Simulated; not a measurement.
# LaTe (Pm-3m): convergence with k mesh

Aim: find how far k mesh must go before the results for LaTe settle, at r2SCAN+U. This setting moves, with any that are tied to it; all else stays.

Everything below comes from runs of the program. Logs are shortened: lines on timing, memory, paths and dates and some standing lists are left out, and cuts for length are marked.

## Step 1: Starting point

The structure is cubic, space group Pm-3m (No. 221). The conventional cell has a = 3.936 Å, b = 3.936 Å, c = 3.936 Å, α = 90.00°, β = 90.00°, γ = 90.00°. Around La (site symmetry m-3m) lie 8 Te at 3.41 Å. Te (site symmetry m-3m) has 8 La at 3.41 Å as nearest neighbours.

The cell comes from a database or a generator and needn't be the stable form of this composition.

## Step 2: With k mesh 2 × 2 × 2

Input file input.yaml:

```yaml
crystal:
  lattice:
    - [3.936092, 0.0, 0.0]
    - [0.0, 3.936092, 0.0]
    - [0.0, 0.0, 3.936092]
  atoms:
    - { symbol: La, position: [0.0, 0.0, 0.0] }
    - { symbol: Te, position: [0.5, 0.5, 0.5] }
hamiltonian:
  xc: r2scan
  pseudopotentials: { kind: paw_fr }
  hubbard: { sites: [{ species: La, l: f, u_eff: 7.0 }] }
magnetization:
  noncollinear: true
  spin_orbit: true
kpoints:
  mp_grid: { grid: [2, 2, 2] }
scf:
  occupations: { method: cold, width: 0.05 }
output:
  forces: true
  stress: true
  eigenvalues: true
```

Potentials or basis: built-in PAW.

Started as:

```sh
$ dft run input.yaml --threads 2 --pin off --max-ram 5632MiB --backend cpu --events-out ev --progress --plain --runs-dir out
```

Wall time 7.2 s (2 threads of Arm Neoverse V2, shared host); peak memory 0.69 GiB.

What came out:

* Free energy: -13236.4941 eV
* Pressure: 4.7 GPa
* Band gap on the k mesh: none (metal or under the smearing width)

## Step 3: With k mesh 3 × 3 × 3

Edit input.yaml of step 2 so:

```diff
@@ -16,3 +16,3 @@
 kpoints:
-  mp_grid: { grid: [2, 2, 2] }
+  mp_grid: { grid: [3, 3, 3] }
 scf:
```

Potentials or basis: built-in PAW.

Started as:

```sh
$ dft run input.yaml --threads 2 --pin off --max-ram 5632MiB --backend cpu --events-out ev --progress --plain --runs-dir out
```

Wall time 6.4 s (2 threads of Arm Neoverse V2, shared host); peak memory 0.69 GiB.

What came out:

| Property | Result |
| --- | --- |
| Free energy | -13237.1325 eV |
| Pressure | 1.6 GPa |
| Band gap on the k mesh | none (metal or under the smearing width) |

## Step 4: With k mesh 4 × 4 × 4

Edit input.yaml of step 3 so:

```diff
@@ -16,3 +16,3 @@
 kpoints:
-  mp_grid: { grid: [3, 3, 3] }
+  mp_grid: { grid: [4, 4, 4] }
 scf:
```

Started as:

```sh
$ dft run input.yaml --threads 2 --pin off --max-ram 5632MiB --backend cpu --events-out ev --progress --plain --runs-dir out
```

Wall time 10 s (2 threads of Arm Neoverse V2, shared host); peak memory 0.77 GiB.

What came out:

| Property | Result |
| --- | --- |
| Free energy | -13237.1305 eV |
| Pressure | 1.9 GPa |
| Band gap on the k mesh | none (metal or under the smearing width) |

## Step 5: With k mesh 5 × 5 × 5

Edit input.yaml of step 4 so:

```diff
@@ -16,3 +16,3 @@
 kpoints:
-  mp_grid: { grid: [4, 4, 4] }
+  mp_grid: { grid: [5, 5, 5] }
 scf:
```

Started as:

```sh
$ dft run input.yaml --threads 2 --pin off --max-ram 5632MiB --backend cpu --events-out ev --progress --plain --runs-dir out
```

It took 10 s on 2 threads of Arm Neoverse V2, shared host; peak memory 0.77 GiB.

Results:

```
Free energy            : -13237.1314 eV
Pressure               : 1.9 GPa
Band gap on the k mesh : none (metal or under the smearing width)
```

## Step 6: With k mesh 6 × 6 × 6

Edit input.yaml of step 5 so:

```diff
@@ -16,3 +16,3 @@
 kpoints:
-  mp_grid: { grid: [5, 5, 5] }
+  mp_grid: { grid: [6, 6, 6] }
 scf:
```

Potentials or basis: built-in PAW.

Started as:

```sh
$ dft run input.yaml --threads 2 --pin off --max-ram 5632MiB --backend cpu --events-out ev --progress --plain --runs-dir out
```

Wall time 18 s (2 threads of Arm Neoverse V2, shared host); peak memory 0.84 GiB.

The run converged. Its results:

```
Free energy            : -13237.0965 eV
Pressure               : 2.1 GPa
Band gap on the k mesh : none (metal or under the smearing width)
```

## Step 7: With k mesh 8 × 8 × 8

Edit input.yaml of step 6 so:

```diff
@@ -16,3 +16,3 @@
 kpoints:
-  mp_grid: { grid: [6, 6, 6] }
+  mp_grid: { grid: [8, 8, 8] }
 scf:
```

Started as:

```sh
$ dft run input.yaml --threads 2 --pin off --max-ram 5632MiB --backend cpu --events-out ev --progress --plain --runs-dir out
```

Wall time 25 s (2 threads of Arm Neoverse V2, shared host); peak memory 0.95 GiB.

The run converged. Its results:

```yaml
Free_energy: -13237.1024 eV
Pressure: 1.9 GPa
Band_gap_on_the_k_mesh: none (metal or under the smearing width)
```

## Step 8: With k mesh 9 × 9 × 9

Edit input.yaml of step 7 so:

```diff
@@ -16,3 +16,3 @@
 kpoints:
-  mp_grid: { grid: [8, 8, 8] }
+  mp_grid: { grid: [9, 9, 9] }
 scf:
```

Started as:

```sh
$ dft run input.yaml --threads 2 --pin off --max-ram 5632MiB --backend cpu --events-out ev --progress --plain --runs-dir out
```

Run time: 26 s. Hardware: 2 threads of Arm Neoverse V2, shared host; peak memory 0.95 GiB.

The run converged. Its results:

| Property | Result |
| --- | --- |
| Free energy | -13237.1084 eV |
| Pressure | 1.9 GPa |
| Band gap on the k mesh | none (metal or under the smearing width) |

## Step 9: With k mesh 11 × 11 × 11

Edit input.yaml of step 8 so:

```diff
@@ -16,3 +16,3 @@
 kpoints:
-  mp_grid: { grid: [9, 9, 9] }
+  mp_grid: { grid: [11, 11, 11] }
 scf:
```

Potentials or basis: built-in PAW.

Started as:

```sh
$ dft run input.yaml --threads 2 --pin off --max-ram 5632MiB --backend cpu --events-out ev --progress --plain --runs-dir out
```

The program printed:

```text
Warning: RAYON_NUM_THREADS=2 ignored (pool sized by the plan → 2); use --threads N
La: projections on atomic orbitals take those of the free atom [Kr 4d10] 4f0 5s2 5p6 5d1 6s2, of charge +0.00 (hamiltonian.pseudopotentials.projection_atoms); the dataset's partial waves leave at most 8.5e-6 of an orbital's norm unspanned inside its sphere
Te: projections on atomic orbitals take those of the free atom [Kr] 4d10 5s2 5p4, of charge +0.00 (hamiltonian.pseudopotentials.projection_atoms); the dataset's partial waves leave at most 2.3e-7 of an orbital's norm unspanned inside its sphere
Engine: dft, aarch64-unknown-linux-gnu
Pseudopotentials: kind: paw_fr
Pseudopotential: La, paw_fr, valence charge 11, recommended cutoff 500 eV (meta_gga), La.paw#standard-fr
Pseudopotential: Te, paw_fr, valence charge 16, recommended cutoff 500 eV (meta_gga), Te.paw#standard-fr
Functional definition: r2SCAN
  parameter k0 = 0.174
  parameter k1 = 0.065
  parameter a1 = 4.9479
  exchange = r2scan_x(k0 = k0, k1 = k1, a1 = a1)
  correlation = r2scan_c
non-collinear run that drives no moment, with spin-orbit: no starting moment large enough to seed its density (crystal.atoms[].spin), no starting occupations that ask for one, no magnetisation constraint and no magnetic field, so the semilocal B_xc is pinned to zero
Crystal: 2 atoms, lattice volume = 60.981 Å³
Basis set: ecut = 500 eV, 1551 PW (Γ), exchange–correlation on 120×120×120 points (64 copies of the dense FFT grid, shifted against one another)
Bands: 36, of which v1, the nominal top of the filled ones, is band 27 counted from 1 (26 counted from 0)
Symmetry: 48 space group operations + 48 with time reversal
Magnetic group: BNS 221.93 (UNI 1595), of the structure as read, at distance tolerance 3.9e-5 Å
k-points: 56 of 1331
Projection manifold: j_resolved (fully-relativistic pseudo-atomic orbitals)
Non-local potential: La, projectors of the file, l = 0: 3, l = 1: 4, l = 2: 4, l = 3: 6
Non-local potential: Te, projectors of the file, l = 0: 2, l = 1: 4, l = 2: 4, l = 3: 4
PAW form: soft (Blöchl's): semilocal exchange-correlation on the pseudo side does not see the compensation charge
PAW frozen core: La, regenerated for the run's functional (the file was generated under x = pbe(κ = 0.804, μ = 0.2195149727645171), c = pbe(β = 0.06672455060314922))
PAW frozen core: Te, regenerated for the run's functional (the file was generated under x = pbe(κ = 0.804, μ = 0.2195149727645171), c = pbe(β = 0.06672455060314922))
PAW one-centre angular grid: La, 974 points (default); XC on 285 of its mesh's 2815 points in the sphere
PAW one-centre angular grid: Te, 590 points (default); XC on 224 Gauss nodes
Initial density: superposition of atomic densities (chi_scale 0.1, normalization cell, long waves kept (reshape's long-wave potential 0.00 eV rms))
Initial wavefunctions: pseudopotential atomic-orbital guess
Functional: x = r2scan, c = r2scan; τ floored in thin density (d = 2e-4 eV/Å³)
[... 9 lines left out ...]
SCF iter   8: F=-13237.107214 eV  HF=-13237.107214 eV  |F-HF|=1.59e-9  |Δ(HF+E_count)|=   9.62e-8  S|Δr|=    0.00e0  Δρ=3.83e-6  dr2=1.50e-8  dr2_τ=1.18e-10  dr2_m=0.00e0 (ungated)  ethr=3.70e-10  |M|=0.00e0 ∫|m|=0.00e0 μB  |m|>n=0.0e0 m-floor=0.0e0 τ_xc=0.0e0  ⟨swp⟩=15.8  Hψ=11060  notcnv=0
SCF 1 converged in 8 iterations: F = -13237.107214 eV  dr2 = 1.50e-8
SCF converged after 8 iterations
Stability not checked: this state was not tested for a lower state beside it, because cold or Methfessel-Paxton smearing, or corrected tetrahedra, fill the levels in a way that the test cannot read (fill_not_monotonic; see scf.lower_state_search)
Magnetization: |M| = 0.0000 μB,  M = (+0.0000, +0.0000, +0.0000) μB
Absolute magnetization: 0.0000 μB (∫|m|)
  site 0: m = (+0.0000, +0.0000, +0.0000) μB, |m| = 0.0000 μB  (R = 1.41 Å)
  site 1: m = (+0.0000, +0.0000, +0.0000) μB, |m| = 0.0000 μB  (R = 1.41 Å)
Free energy (F): -13237.107214 eV
Harris-Foulkes:  -13237.107214 eV  (|F-HF|=1.59e-9)
Internal energy: -13237.106479 eV  (E = F + TS)
E sigma→0 (E₀):  -13237.106969 eV
Entropy (-TS):   -0.000735 eV (-0.368 meV/atom)
Fermi energy:    12.707970 eV
--- Per-component energies (eV) ---
  E_band       = -257.342444
  E_kinetic    = 375.550696
  E_local      = -1448.420628  (includes V_loc(G=0)·N_el)
  E_nonlocal   = -218.173003
  E_hartree    = 873.728077
  E_xc         = -249.591679
  E_vxc        = -274.514105  (∫ρ·V_xc dr)
  E_hubbard    = 0.184009  (on-site DFT+U / exact-exchange correction)
  E_vhub       = 0.182940  (the Hubbard potential's part of the band-sum identity)
  E_paw        = -10097.802395  (= ΣΔE_a)
  E_vpaw       = -454.122996  (= ΣTr[D̂ρ^β])
  E_aug_tail   = -0.000038  (compensation charges beyond the density's cutoff)
  E_vtau       = 14.695790  (kinetic-family band-sum trace: ∫τ·v_τ [+ j·A + Jᵃ·Aᵃ] dr)
  E_ewald      = -2472.947064
  E_core_change = 0.365545  (= ΣΔE_core)
  E_smearing   = -0.000735  (= −TS)
  E_closure    = -0.000000  (closes the sum)
  Σ components = -13237.107214   (vs F -13237.107214, Δ=0.00e0)
--- Hubbard shell moments (per corrected site; Tr N, ν in electrons; μ in μ_B) ---
  shell 0: Tr N=0.0529  μ_S=(-0.0000, -0.0000, +0.0000)  μ_L=(+0.0000, +0.0000, -0.0000)  μ=(+0.0000, +0.0000, +0.0000)  ν=0.0005 (axis n/a)
--- Forces (eV/Å), atoms counted from 1 ---
  atom   1  La     0.00000000    -0.00000000     0.00000000
  atom   2  Te     0.00000000     0.00000000    -0.00000000
  max |Σ_I F_I| component: 1.05e-24 eV/Å
--- Stress (GPa, compression-positive) ---
        1.895392       0.000000       0.000000
        0.000000       1.895392       0.000000
        0.000000      -0.000000       1.895392
  P = ⅓ Tr σ = 1.8954 GPa (18.954 kbar)
--- Band table (eV; the first three rows and the last of 56) ---
  k-point 0: bands = ["-25.9617", "-25.9617", "-25.9617", "-25.9617", "-24.5005", "-24.5005", "-24.4966", "-24.4966", "-24.4966", "-24.4966", "-22.0206", "-22.0206", "-6.7916", "-6.7916", "-4.3392", "-4.3392", "-4.3392", "-4.3392", "-0.0403", "-0.0403", "10.4990", "10.4990", "11.4310", "11.4310", "11.4310", "11.4310", "11.4582", "11.4582", "11.4582", "11.4582", "15.6661", "15.6661", "15.8648", "15.8648", "15.8648", "15.8648"]
  k-point 1: bands = ["-25.9617", "-25.9617", "-25.9616", "-25.9616", "-24.5005", "-24.5005", "-24.4966", "-24.4966", "-24.4963", "-24.4963", "-22.0173", "-22.0173", "-6.8033", "-6.8033", "-4.3852", "-4.3852", "-4.3331", "-4.3331", "0.0472", "0.0472", "10.1386", "10.1386", "10.9338", "10.9338", "11.3651", "11.3651", "11.4837", "11.4837", "12.0816", "12.0816", "15.9077", "15.9077", "15.9234", "15.9234", "16.0543", "16.0543"]
  k-point 2: bands = ["-25.9617", "-25.9617", "-25.9613", "-25.9613", "-24.5007", "-24.5007", "-24.4965", "-24.4965", "-24.4957", "-24.4957", "-22.0082", "-22.0082", "-6.8366", "-6.8366", "-4.4989", "-4.4989", "-4.3166", "-4.3166", "0.2836", "0.2836", "9.2499", "9.2499", "10.6267", "10.6267", "11.1296", "11.1296", "11.6326", "11.6326", "12.8662", "12.8662", "16.0058", "16.0058", "16.1133", "16.1133", "16.2827", "16.2827"]
  k-point 55: bands = ["-25.9602", "-25.9602", "-25.9602", "-25.9602", "-24.5039", "-24.5039", "-24.4921", "-24.4921", "-24.4921", "-24.4921", "-21.9032", "-21.9032", "-7.0724", "-7.0724", "-4.7264", "-4.7264", "-4.7228", "-4.7228", "1.6220", "1.6220", "7.2904", "7.2904", "7.7110", "7.7110", "7.7991", "7.7991", "15.9957", "15.9957", "16.4599", "16.4599", "16.5080", "16.5080", "17.4836", "17.4836", "17.5214", "17.5214"]
Occupation matrices written to <dir>
```

Run time: 39 s. Hardware: 2 threads of Arm Neoverse V2, shared host; peak memory 1.1 GiB.

Results:

| Item | Value |
| --- | --- |
| Free energy | -13237.1072 eV |
| Pressure | 1.9 GPa |
| Band gap on the k mesh | none (metal or under the smearing width) |

## Step 10: Summary

| k mesh | energy less the tightest run, at zero smearing (meV/atom) | pressure (GPa) | SCF cycles | CPU time (s) | peak memory (GiB) |
| --- | --- | --- | --- | --- | --- |
| 2 × 2 × 2 | 306.87 | 4.73 | 11 | 14 | 0.69 |
| 3 × 3 × 3 | -11.53 | 1.61 | 8 | 12 | 0.69 |
| 4 × 4 × 4 | -11.33 | 1.94 | 9 | 20 | 0.77 |
| 5 × 5 × 5 | -12.15 | 1.85 | 8 | 20 | 0.77 |
| 6 × 6 × 6 | 5.49 | 2.07 | 8 | 35 | 0.84 |
| 8 × 8 × 8 | 2.07 | 1.93 | 8 | 50 | 0.95 |
| 9 × 9 × 9 | -0.78 | 1.94 | 8 | 50 | 0.95 |
| 11 × 11 × 11 | 0.00 | 1.90 | 8 | 77 | 1.1 |

Against the tightest run, the energy stays within 1 meV/atom from 9 × 9 × 9 on; the pressure stays within 0.1 GPa from 8 × 8 × 8 on. Meshes of other sizes hit other points, so gaps and Fermi surfaces needn't settle smoothly. The tightest run that finished is the yardstick and may itself not be fully converged.

Caveats: the magnetic or orbital state may not be the lowest; U without spin polarisation on a metal has little footing; the PAW data sets come from PBE, with cores solved anew for the run's functional, which leaves a small shift of forces and pressure; the U is typed as a test and isn't derived for this compound.
